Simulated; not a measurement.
EuAl2Ge2:

```
Eu Ge Al
1.0
     4.21400    0.00000    0.00000
    -2.10700    3.64943    0.00000
     0.00000    0.00000    7.32000
Eu Ge Al
1 2 2
Direct
  0.00000 0.00000 0.00000
  0.66667 0.33333 0.73160
  0.33333 0.66667 0.26840
  0.66667 0.33333 0.36170
  0.33333 0.66667 0.63830
```

| Quantity | Value |
| --- | --- |
| Program | unnamed code |
| Task | relaxation of cell and atoms |
| Functional | PBE |
| Potentials or basis | built-in PAW |
| Cutoff | 420 eV (not typed: the program's choice for these potentials) |
| k mesh | 7 × 7 × 4 |
| Occupations | fermi-dirac, width 0.05 eV |
| Spin | collinear spin, ferromagnetic start |
| Starting moments | [7.0, 0.0, 0.0, 0.0, 0.0] μB |

At the start: volume 22.51 Å³/atom.

Task: Where does the relaxation end?

Result: It ends after 5 steps and the volume is 22.36 Å³/atom (-0.7 %); space group P-3m1 (No. 164, to 0.05 Å); moment 6.83 μB per cell.

The path:
```tsv
step	energy change (eV)	largest force (eV/Å)	volume (Å³)
1	0.0000	0.3407	112.57
2	-0.0524	0.0666	110.90
3	-0.0558	0.0191	111.99
4	-0.0561	0.0055	111.79
5	-0.0559	0.0054	111.79
```

Final structure:
```
Eu Ge Al
1.0
     4.26244    0.00000    0.00000
    -2.13122    3.69138    0.00000
     0.00000    0.00000    7.10500
Eu Ge Al
1 2 2
Cartesian
  0.0000 0.0000 0.0000
  2.1312 1.2305 5.2364
  0.0000 2.4609 1.8686
  2.1312 1.2305 2.6140
  0.0000 2.4609 4.4910
```

Caveat: the plane-wave basis is chosen anew once the cell has moved, so the energies of steps on either side of that aren't comparable; without U or exact exchange the f levels are misplaced, which can close gaps and shift moments and volumes.

The PBE cell relaxation behind this (5 atoms in its input) needed 56 s of wall time on 2 threads of Arm Neoverse V1, with a peak memory of 0.53 GiB. The command was `dft run input.yaml --threads 2 --pin off --max-ram 5632MiB --backend cpu --events-out ev --progress --plain --runs-dir out`. The host was shared, and the program was a development build.
